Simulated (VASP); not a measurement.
The system is TaRu.

```
CELL_PARAMETERS angstrom
3.05300 0.00000 0.00000
0.00000 3.05300 0.00000
0.00000 0.00000 3.38900
ATOMIC_POSITIONS crystal
Ta 0.50000 0.50000 0.50000
Ru 0.00000 0.00000 0.00000
```

```yaml
Program: VASP 6.6.1
Task: relaxation of cell and atoms
Functional: PBEsol
Potentials_or_basis: VASP PAW PBE potentials, release 64 (Ta_pv, Ru_pv)
Cutoff: 600 eV
k_mesh: 14 × 14 × 12
Occupations: gaussian, width 0.1 eV
Spin: no spin polarisation
```

At the start: pressure -5.1 GPa; volume 15.79 Å³/atom.

Q: How do energy, volume and symmetry change on relaxing?

A: Over 7 steps the energy falls by 5.5 meV/atom and the volume is 15.49 Å³/atom (-1.9 %); space group P4/mmm (No. 123, to 0.05 Å).

Step by step:
| step | energy change (eV) | largest force (eV/Å) | pressure (GPa) | volume (Å³) |
| --- | --- | --- | --- | --- |
| 1 | 0.0000 | 0.0000 | -5.09 | 31.59 |
| 2 | 0.0711 | 0.0000 | 16.88 | 29.35 |
| 3 | -0.0103 | 0.0000 | 0.00 | 30.98 |
| 4 | -0.0103 | 0.0000 | 0.10 | 30.97 |
| 5 | -0.0109 | 0.0000 | 0.03 | 30.98 |
| 6 | -0.0109 | 0.0000 | 0.02 | 30.98 |
| 7 | -0.0109 | 0.0000 | 0.01 | 30.98 |

Final structure:
```
Ta Ru
1.0
     3.02396    0.00000    0.00000
     0.00000    3.02396    0.00000
     0.00000    0.00000    3.38832
Ta Ru
1 1
Cartesian
  1.5120 1.5120 1.6942
  3.0240 0.0000 0.0000
```

Caveat: the PAW data sets were made with another functional, which shifts forces and pressure a little.

Timing: the PBEsol cell relaxation behind this (2 atoms in its input) took 2.3 min on one MPI rank of Intel Xeon 6975P-C (Granite Rapids). Launch command: `mpirun -np 1 vasp_std > vasp.out`. The host was shared with other jobs, which can slow a run.
